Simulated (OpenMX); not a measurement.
Crystal: TlCl.

```xyz
2
Lattice="3.8340 0.0000 0.0000 0.0000 3.8340 0.0000 0.0000 0.0000 3.8340" Properties=species:S:1:pos:R:3 pbc="T T T"
Tl    0.0000    0.0000    0.0000
Cl    1.9170    1.9170    1.9170
```

* Program: OpenMX 3.8.5
* Task: single point
* Functional: PBE
* Potentials or basis: OpenMX 2013 PBE set, Tl8.0-s3p2d2f1, Cl7.0-s2p2d1f1, grid cutoff 500 Ry
* k mesh: 7 × 7 × 7
* Occupations: fermi-dirac, width 0.05 eV
* Spin: no spin polarisation

On this cell: pressure 1.7 GPa; largest force zero by symmetry; band gap on the k mesh 2.56 eV, direct.

The same run follows on a disturbed copy (atoms moved at random, drawn with an rms of 0.05 Å):

```
Tl Cl
1.0
     3.83400    0.00000    0.00000
     0.00000    3.83400    0.00000
     0.00000    0.00000    3.83400
Tl Cl
1 1
Cartesian
  -0.0386 0.0328 0.0562
  1.9071 1.9440 1.9031
```

What does the disturbed cell give?

The energy moves by +0.5 meV/atom; pressure 1.8 GPa; largest force 0.031 eV/Å; band gap on the k mesh 2.56 eV, indirect (least direct gap 2.57 eV).

Forces in eV/Å, atoms in the order of the input:
```
Tl   0.012 -0.003 -0.027
Cl  -0.012  0.002  0.028
```

Caveats: spin-orbit coupling is left out, which as a rule narrows the gap of such compounds by several tenths of an eV; an odd mesh through Γ misses points on the zone boundary, where band edges often lie; the basis of atomic orbitals isn't converged, which shifts pressures, moduli and gaps.

Cost: of two timed runs behind this (PBE single point; inputs of 2 atoms), the shorter needed 1.7 min of wall time and the longer 1.9 min, on one thread of Arm Neoverse V1. Launch command: `openmx TlCl.dat -nt 1 > TlCl.std`. The hosts were shared, so the times are rough.
